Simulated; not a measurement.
**Relaxation of Y2In**

All numbers below come from DFT r2SCAN, scalar-relativistic, plane waves, PAW. Settings: 500 eV cutoff, 12×12×6 k-mesh, Gaussian smearing of 0.10 eV, no spin polarisation.

What was changed: relaxed at -3 GPa.

Command:

```bash
dft run input.yaml --threads 1 --pin off --max-ram 2560MiB --backend cpu --events-out ev --progress --plain --runs-dir out
```

Input:

```yaml
crystal:
  lattice:
    - [5.4421046706, 0.0, 0.0]
    - [-2.7210523353, 4.7130008948, 0.0]
    - [0.0, 0.0, 6.84241932]
  atoms:
    - { symbol: "Y", position: [0.3333333333, 0.6666666667, 0.75] }
    - { symbol: "Y", position: [0.6666666667, 0.3333333333, 0.25] }
    - { symbol: "Y", position: [0.0, 0.0, 0.0] }
    - { symbol: "Y", position: [0.0, 0.0, 0.5] }
    - { symbol: In, position: [0.3333333333, 0.6666666667, 0.25] }
    - { symbol: In, position: [0.6666666667, 0.3333333333, 0.75] }
basis:
  ecutwfc: 500
kpoints:
  mp_grid: { grid: [12, 12, 6] }
hamiltonian:
  xc: r2scan
scf:
  occupations: { method: gaussian, width: 0.1 }
output:
  forces: true
  stress: true
  eigenvalues: true
relax:
  adjacent_minimum: "off"
  f_tol: 0.008
  max_steps: 50
  cell: { stress_tol: 0.08, p_target: -3.0 }
```

F is the free energy. Steps run on the plane waves of an earlier cell, but the last one, and at times one on the way, on a freshly chosen basis, so a repeated geometry can differ a little in energy. The relaxation lowers the enthalpy F + PV at the target pressure, so F itself can rise.

Steps:

| step | F − F(1) (eV) | largest force component (eV/Å) | V (Å³/atom) | P (GPa) |
| --- | --- | --- | --- | --- |
| 1 | 0.0000 | 0.000 | 29.250 | -1.54 |
| 2 | 0.1127 | 0.000 | 30.445 | -3.41 |
| 3 | 0.0802 | 0.000 | 30.178 | -3.02 |
| 4 | 0.0795 | 0.000 | 30.178 | -3.02 |

Relaxed structure:

```xyz
6
Lattice="5.4905 0.0000 0.0000 -2.7452 4.7549 0.0000 0.0000 0.0000 6.9358" Properties=species:S:1:pos:R:3 pbc="T T T"
Y     0.0000    3.1699    5.2018
Y     2.7452    1.5850    1.7339
Y     0.0000    0.0000    0.0000
Y     0.0000    0.0000    3.4679
In    0.0000    3.1699    1.7339
In    2.7452    1.5850    5.2018
```

The structure is hexagonal, space group P6_3/mmc (No. 194). The conventional cell has a = 5.490 Å, b = 5.490 Å, c = 6.936 Å, α = 90.00°, β = 90.00°, γ = 120.00°. Y (site symmetry -6m2) has 5 In at 3.17 to 3.47 Å and 6 Y at 3.61 Å as nearest neighbours. Y (site symmetry -3m) has 8 Y at 3.47 to 3.61 Å and 6 In at 3.61 Å as nearest neighbours. Around In (site symmetry -6m2) lie 11 Y at 3.17 to 3.61 Å.

The run converged. It took 4.5 min on 1 thread of Arm Neoverse V1 (shared host), peak memory 1.2 GiB.